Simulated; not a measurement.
# NbN (P-6m2): one cell, many starting occupations, part 4 of 4

Aim: start the open shells of NbN (P-6m2) from different occupation matrices at one fixed cell, and see in which states the SCF ends. Cell and atoms stay fixed.

DFT LDA without U, plane waves, PAW. The steps go on from the part before.

### Step 7. From atoms, default search

Input file input.yaml:

```yaml
crystal:
  lattice:
    - [2.93999649, 0.0, 0.0]
    - [-1.46999825, 2.54611165, 0.0]
    - [0.0, 0.0, 2.7899986]
  atoms:
    - { symbol: Nb, position: [0.0, 0.0, 0.5], spin: 2.0 }
    - { symbol: "N", position: [0.6666666667, 0.3333333333, 0.0] }
basis:
  ecutwfc: 420
  ecutrho_ratio: 4
kpoints:
  mp_grid: { grid: [7, 7, 7] }
hamiltonian:
  xc: lda
scf:
  occupations: { method: gaussian, width: 0.05 }
output:
  forces: true
  stress: true
  eigenvalues: true
  populations: true
  hubbard: { sites: [{ site: 0, l: d }] }
  write_density: true
  write_potential: true
  elf: true
  volumetric_format: npy
magnetization:
  spin_polarized: true
```

Started as:

```bash
> dft run input.yaml --threads 2 --pin off --max-ram 3072MiB --backend cpu --events-out ev --progress --plain --runs-dir out
```

Output:

```text
Warning: RAYON_NUM_THREADS=2 ignored (pool sized by the plan → 2); use --threads N
Engine: dft, aarch64-unknown-linux-gnu
Pseudopotentials: kind: paw
Pseudopotential: Nb, paw, valence charge 13, recommended cutoff 420 eV (normal), Nb.paw
Pseudopotential: N, paw, valence charge 5, recommended cutoff 420 eV (normal), N.paw
Functional definition: SPW92
  exchange = slater_x
  correlation = pw_c
Crystal: 2 atoms, lattice volume = 20.885 Å³
Basis set: ecut = 420 eV, 405 PW (Γ)
Bands: 14, of which v1, the nominal top of the filled ones, is band 9 counted from 1 (8 counted from 0)
Symmetry: 12 space group operations
Space group: P-6m2 (ITA 187), of the structure as read, at distance tolerance 2.8e-5 Å
Magnetic group: BNS 187.209 (UNI 1439), of the structure as read, at distance tolerance 2.8e-5 Å
k-points: 32 of 343 (time reversal used)
Non-local potential: Nb, projectors of the file, l = 0: 3, l = 1: 2, l = 2: 2, l = 3: 1
Non-local potential: N, projectors of the file, l = 0: 2, l = 1: 2, l = 2: 1
PAW form: soft (Blöchl's): semilocal exchange-correlation on the pseudo side does not see the compensation charge
PAW frozen core: Nb, regenerated for the run's functional, and the local potential with it (the file was generated under x = pbe(κ = 0.804, μ = 0.2195149727645171), c = pbe(β = 0.06672455060314922))
PAW frozen core: N, regenerated for the run's functional, and the local potential with it (the file was generated under x = pbe(κ = 0.804, μ = 0.2195149727645171), c = pbe(β = 0.06672455060314922))
PAW one-centre angular grid: Nb, 590 points (default); XC on 64 Gauss nodes
PAW one-centre angular grid: N, 110 points (default); XC on 64 Gauss nodes
Initial density: superposition of atomic densities (chi_scale 0.1, normalization cell, long waves kept (reshape's long-wave potential 0.00 eV rms))
Starting moments: Σ|m| = 2 μB on 1 of 2 sites
Initial wavefunctions: pseudopotential atomic-orbital guess
Functional: x = slater, c = lda
SCF iter   1: F=—  HF=-4819.922424 eV  |F-HF|=—  |Δ(HF+E_count)|=         —  Δρ=8.77e-2 (↑8.77e-2 ↓5.72e-2)  dr2=1.61e0  dr2_m=7.17e-1  M=0.033 μB ∫|m|=0.088 μB  β_m=0.30  ethr=3.10e-3  ⟨swp⟩=5.2  Hψ=4349  notcnv=0
Mixer restart at iter 1: flushing history
preconditioner: auto → none  [insulator: Δε(μ)=0.103 eV  Ē_g=20.711 eV  σ=0.050 eV  W_gap=0.66  n_scr=8 (ndim 8)  ℏωp=32.5 eV  f_vac=0.000  D(μ)=0.66/eV (n_scr^D=2)  ε∞_Penn≈3.5]
SCF iter   2: F=—  HF=-4819.411055 eV  |F-HF|=—  |Δ(HF+E_count)|=   5.11e-1  Δρ=5.27e-2 (↑5.27e-2 ↓4.41e-2)  dr2=1.71e-1  dr2_m=3.61e-1  M=0.010 μB ∫|m|=0.059 μB  β_m=0.38  ethr=3.10e-3  ⟨swp⟩=3.0  Hψ=1999  notcnv=0  defer=59
SCF iter   3: F=—  HF=-4819.254079 eV  |F-HF|=—  |Δ(HF+E_count)|=   1.57e-1  Δρ=2.71e-2 (↑2.71e-2 ↓2.24e-2)  dr2=4.52e-2  dr2_m=9.77e-2  M=0.001 μB ∫|m|=0.035 μB  β_m=0.49  ethr=9.52e-4  ⟨swp⟩=2.3  Hψ=1577  notcnv=0  defer=57
SCF iter   4: F=—  HF=-4819.209518 eV  |F-HF|=—  |Δ(HF+E_count)|=   4.46e-2  Δρ=1.69e-3 (↑1.61e-3 ↓1.69e-3)  dr2=6.59e-4  dr2_m=3.73e-4  M=0.000 μB ∫|m|=0.009 μB  β_m=0.57  ethr=2.51e-4  ⟨swp⟩=2.5  Hψ=1498  notcnv=0  defer=57
SCF iter   5: F=—  HF=-4819.209588 eV  |F-HF|=—  |Δ(HF+E_count)|=   7.05e-5  Δρ=6.28e-4 (↑5.06e-4 ↓6.28e-4)  dr2=9.44e-6  dr2_m=5.55e-5  M=0.000 μB ∫|m|=0.004 μB  β_m=0.79  ethr=3.66e-6  ⟨swp⟩=2.3  Hψ=1610  notcnv=0  defer=56
SCF iter   6: F=—  HF=-4819.209623 eV  |F-HF|=—  |Δ(HF+E_count)|=   3.47e-5  Δρ=1.54e-4 (↑1.54e-4 ↓1.29e-4)  dr2=2.96e-6  dr2_m=3.23e-6  M=-0.000 μB ∫|m|=0.001 μB  β_m=0.83  ethr=5.25e-8  ⟨swp⟩=2.4  Hψ=1475  notcnv=0  defer=56
SCF iter   7: F=—  HF=-4819.209623 eV  |F-HF|=—  |Δ(HF+E_count)|=   2.14e-7  Δρ=2.73e-5 (↑2.73e-5 ↓2.73e-5)  dr2=3.08e-8  dr2_m=1.28e-7  M=-0.000 μB ∫|m|=0.000 μB  β_m=0.92  ethr=1.65e-8  ⟨swp⟩=2.0  Hψ=1375  notcnv=0  defer=56
SCF iter   8: F=—  HF=-4819.209623 eV  |F-HF|=—  |Δ(HF+E_count)|=   5.99e-8  Δρ=4.76e-6 (↑4.67e-6 ↓4.76e-6)  dr2=1.19e-8  dr2_m=9.46e-10  M=-0.000 μB ∫|m|=0.000 μB  β_m=0.84  ethr=1.71e-10  ⟨swp⟩=2.0  Hψ=1471  notcnv=0  defer=56
SCF iter   9: F=—  HF=-4819.209623 eV  |F-HF|=—  |Δ(HF+E_count)|=   4.90e-9  Δρ=8.90e-7 (↑6.46e-7 ↓8.90e-7)  dr2=1.20e-10  dr2_m=8.29e-11  M=-0.000 μB ∫|m|=0.000 μB  β_m=0.88  ethr=6.61e-11  ⟨swp⟩=2.0  Hψ=1410  notcnv=0  defer=56
SCF iter  10: F=-4819.209623 eV  HF=-4819.209623 eV  |F-HF|=1.18e-11  |Δ(HF+E_count)|=  1.36e-11  Δρ=1.87e-7 (↑1.87e-7 ↓1.31e-7)  dr2=1.71e-11  dr2_m=1.33e-12  M=-0.000 μB ∫|m|=0.000 μB  ethr=1.00e-12  ⟨swp⟩=8.2  Hψ=4684  notcnv=0
SCF 1 converged in 10 iterations: F = -4819.209623 eV  dr2 = 1.71e-11
WARN: the starting moments were not kept: the SCF closed with an absolute magnetisation of 3.7e-7 μB, where they sum to 2 μB in size (1 site). That is at most 0.1 of that sum. Measured as dr2_m measures the in/out step, that magnetisation stands 3.5e-14 eV from none, at or under the dr2_threshold of 1.0e-7 eV: it is no larger than a step whose dr2_m would equal this threshold. The system may hold no moment; this SCF shows only that its start led to no more than that. To try another start: raise the starting moments (crystal.atoms[].spin, magnetization.per_species, magnetization.initial_magnetization, or on a non-collinear deck that types none of these the spinor_matrix: blocks that start its atoms; where the total moment is fixed, keep their sum and leave initial_magnetization as it is; typed ones take the place of any that the run laid by itself, positive ones on a crystal's lanthanoids without a Hubbard term where scf.initial_density.shell_occupations: [] is typed) or, if the notice of its spin-set hold's release reads "site moments contracting" or "site moments show no strong build", lengthen the hold (scf.mixing.spin_hold: { on: { confirm: 4 } }). Each may lead to a state that holds a moment. A second SCF, from the converged charge density, with the starting moments and any scf.initial_density.shell_occupations laid on it anew, would have followed, and was not run: the deck does not ask for one (magnetization.retry_lost_moments is false, the default). To let it run, set magnetization.retry_lost_moments: true and run the deck again, where that key's refused combinations let it; where memory then withholds it, that run's warning says so.
SCF converged after 10 iterations
Magnetization: -0.0000 μB (9.0000 up, 9.0000 down)
Absolute magnetization: 0.0000 μB (∫|ρ↑−ρ↓|, with the PAW one-centre terms)
Spin contamination: 0.0000 ħ² per cell (⟨S²⟩ above its minimum at these occupations)
Per-site moments (μB) at R_I (Å): [(1.0772098132164516e-7, 0.9063007235404704), (-8.758851104019313e-10, 0.9063007235404704)]
Free energy (F): -4819.209623 eV
Harris-Foulkes:  -4819.209623 eV  (|F-HF|=1.18e-11)
Internal energy: -4819.209622 eV  (E = F + TS)
E sigma→0 (E₀):  -4819.209623 eV
Entropy (-TS):   -0.000001 eV (-0.001 meV/atom)
Fermi energy:    19.712303 eV
--- Per-component energies (eV) ---
  E_band       = -10.835611
  E_kinetic    = 530.459593
  E_local      = -732.386327  (includes V_loc(G=0)·N_el)
  E_nonlocal   = 169.120420
  E_hartree    = 221.981946
  E_xc         = -236.280765
  E_vxc        = -291.751204  (∫ρ·V_xc dr)
  E_paw        = -3082.649921  (= ΣΔE_a)
  E_vpaw       = -130.242120  (= ΣTr[D̂ρ^β])
  E_aug_tail   = 0.000100  (compensation charges beyond the density's cutoff)
  E_ewald      = -1689.960407
  E_core_change = 0.505738  (= ΣΔE_core)
  E_smearing   = -0.000001  (= −TS)
  E_closure    = 0.000000  (closes the sum)
  Σ components = -4819.209623   (vs F -4819.209623, Δ=0.00e0)
--- Forces (eV/Å), atoms counted from 1 ---
  atom   1  Nb     0.00000000    -0.00000000    -0.00000000
  atom   2  N      0.00000000    -0.00000000    -0.00000000
  max |Σ_I F_I| component: 4.81e-16 eV/Å
--- Stress (GPa, compression-positive) ---
       -2.926101      -0.000000       0.000000
       -0.000000      -2.926101       0.000000
        0.000000       0.000000      13.653685
  P = ⅓ Tr σ = 2.6005 GPa (26.005 kbar)
--- Band table (eV; the first three rows and the last of 64) ---
  k-point 0 ↑: bands = ["-35.6978", "-11.3686", "-11.2504", "-11.2504", "2.8915", "14.9966", "14.9966", "15.6060", "17.3616", "23.0140", "23.0140", "23.1194", "23.2811", "23.2811"]
  k-point 1 ↑: bands = ["-35.6680", "-11.6647", "-11.2249", "-11.2249", "3.3176", "14.8677", "15.1632", "15.1632", "18.0492", "21.2807", "21.2807", "23.6600", "24.2205", "24.2205"]
  k-point 2 ↑: bands = ["-35.6001", "-12.2847", "-11.1671", "-11.1671", "4.3329", "13.1626", "15.5295", "15.5295", "19.8373", "19.8373", "20.0775", "23.6918", "23.6918", "25.0193"]
  k-point 31 ↓: bands = ["-35.3675", "-12.3472", "-12.0343", "-11.7245", "4.4132", "11.7819", "13.4199", "16.1291", "19.2809", "23.5223", "24.0859", "25.3506", "26.5907", "31.2556"]
--- Löwdin populations: 2 sites ---
  site symbol       q [e]    m [muB]
     0     Nb     12.3649     0.0000
     1      N      5.5612    -0.0000
  spilling = 0.004106 (of n_electrons = 18.000000)
--- Occupation matrices: 1 shell (Löwdin-built; ε = 2.00e-2, provisional) ---
  Nb0 d_4D: site group D3h (-6m2)
  Nb0 d_4D up     Tr n = 1.9967  λ = 0.308 0.308 0.437 0.437 0.507  [2× xz 0.50 E''(1.00) | 2× x2-y2 0.50 E'(1.00) | z2 1.00 A1'(1.00)]
  Nb0 d_4D dn     Tr n = 1.9967  λ = 0.308 0.308 0.437 0.437 0.507  [2× xz 0.50 E''(1.00) | 2× x2-y2 0.50 E'(1.00) | z2 1.00 A1'(1.00)]
  Tr n, λ and their labels are of the run-group-symmetrised matrices; stabiliser: 24 of 24 elements of G0×{1,Θ} (closed), max defect 1.5e-7 at τ = 4.2e-3
```

It took 1.6 s on 2 threads of Arm Neoverse V2, shared host; peak memory 0.28 GiB.

Result: no gap, pressure 2.6 GPa, no moment over 0.05 μB in any sphere, largest force component 0.00 eV/Å, 12 symmetry operations imposed.

How the shells are filled (orbitals counted by the eigenvalues of the occupation matrices):

```csv
shell,channel,electrons,over 0.8,0.2 to 0.8,under 0.2
Nb 4d (atom 1),up,2.00,0,5,0
Nb 4d (atom 1),down,2.00,0,5,0
```

Density in a lattice plane of the grid's cell (edges 2.94 and 2.79 Å, at 0.000 of the third edge), which holds Nb.

Ten even steps from ' ' (0.29 e/Å³) to '@' (5.11 e/Å³):
```
                                                
                                                
......                                      ....
----::....                              ....::--
**++++==::..                          ..::==++++
@@%%##**==--..                      ..--==**##%%
@@@@@@%%**==::..                  ..::==**%%@@@@
@@@@@@@@##++--..                  ..--++##@@@@@@
%%@@@@@@%%**--::                  ::--**%%@@@@@@
@@@@@@@@##++--..                  ..--++##@@@@@@
@@@@@@%%**==::..                  ..::==**%%@@@@
@@%%##**==--..                      ..--==**##%%
**++++==::..                          ..::==++++
----::....                              ....::--
......                                      ....
                                                
                                                
                                                
```
Columns run along the first of these edges and rows up along the second, over one cell in 24 and 18 even steps from the bottom left corner. Atoms in the plane (fractional): Nb at (1.00, 0.50).

ELF in the same plane.

Values, 12 rows by 12 columns:
```
0.25 0.22 0.21 0.30 0.50 0.63 0.66 0.63 0.50 0.30 0.21 0.22
0.48 0.39 0.23 0.18 0.32 0.49 0.56 0.49 0.32 0.18 0.23 0.39
0.75 0.68 0.45 0.21 0.17 0.31 0.39 0.31 0.17 0.21 0.45 0.68
0.74 0.75 0.67 0.41 0.17 0.21 0.27 0.21 0.17 0.41 0.67 0.75
0.35 0.56 0.74 0.61 0.27 0.20 0.24 0.20 0.27 0.61 0.74 0.57
0.04 0.37 0.73 0.69 0.34 0.21 0.24 0.21 0.34 0.69 0.73 0.37
0.35 0.56 0.74 0.61 0.27 0.20 0.24 0.20 0.27 0.61 0.74 0.57
0.74 0.75 0.67 0.41 0.17 0.21 0.27 0.21 0.17 0.41 0.67 0.75
0.75 0.68 0.45 0.21 0.17 0.31 0.39 0.31 0.17 0.21 0.45 0.68
0.48 0.39 0.23 0.18 0.32 0.49 0.56 0.49 0.32 0.18 0.23 0.39
0.25 0.22 0.21 0.30 0.50 0.63 0.66 0.63 0.50 0.30 0.21 0.22
0.23 0.23 0.26 0.39 0.57 0.67 0.69 0.67 0.57 0.39 0.26 0.23
```
Columns run along the first of these edges and rows up along the second, over one cell in 12 and 12 even steps from the bottom left corner. Atoms in the plane (fractional): Nb at (1.00, 0.50).

Both are smooth fields of the valence electrons: close to the nuclei they are not physical.

Maxima of ELF outside the ion cores: 0.83 in the shell around N, 0.7 Å from N; 0.73 between the atoms, 1.7 Å from Nb.

ELF in the plane through atom 1 (Nb) and two of its nearest N neighbours, 7.2 Å on a side, that atom in the middle and its first bond to the right.

Ten even steps from '0' (0.04) to '9' (0.82):
```
7762258998411233200000289
0112222222113453100000387
0112588851169998510132379
0002885793388459842477434
0103873694398239942478620
2443689972379999621344310
5785222322223454211332100
4675200122366520147886300
2332000103898982389789731
4431000003860693497138843
9985101224898983399789732
5698324764356632357886311
1398435785200122233211125
9996223443100112799861279
5542112321000004963783497
4101478862001114975893498
9723898896213544688852379
7934960498435885211122222
9824997897324664100112677
```
Atoms in the plane (Å from the middle): N (-3.5, -1.1), N (-1.7, -3.2), Nb (-1.8, 2.2), Nb (0.0, 0.0), N (0.4, 2.2), Nb (1.8, -2.2), N (2.2, 0.0).

### Step 8. All runs side by side

The summary covers parts 1 to 4.

Energies count from the lowest free state and have the smearing extrapolated to zero.

| start | energy (meV/atom) | gap (eV) | pressure (GPa) | largest moment (μB) | SCF cycles | time |
| --- | --- | --- | --- | --- | --- | --- |
| from atoms, default search | 0.0 | metal | 2.6 | 0.00 | 10 | 1.6 s |
| from atoms, symmetry kept, no search | 0.0 | metal | 2.6 | 0.00 | 15 | 1.9 s |
| random orbitals: single harmonics, first filling | 0.0 | metal | 2.6 | 0.00 | 31 | 9 s |
| random orbitals: drawn by pairs, first filling | 0.0 | metal | 2.6 | 0.00 | 17 | 7.1 s |
| random orbitals: fully mixed, first filling | 0.0 | metal | 2.6 | 0.00 | 28 | 22 s |
| natural orbitals of the symmetric run, filled by rank | 0.0 | metal | 2.6 | 0.00 | 28 | 8.5 s |

The 6 free runs end within about 1 meV/atom of each other. The run with the program's default settings reaches the lowest one found. The lowest state found need not be the ground state, and the geometry wasn't relaxed for any of them.
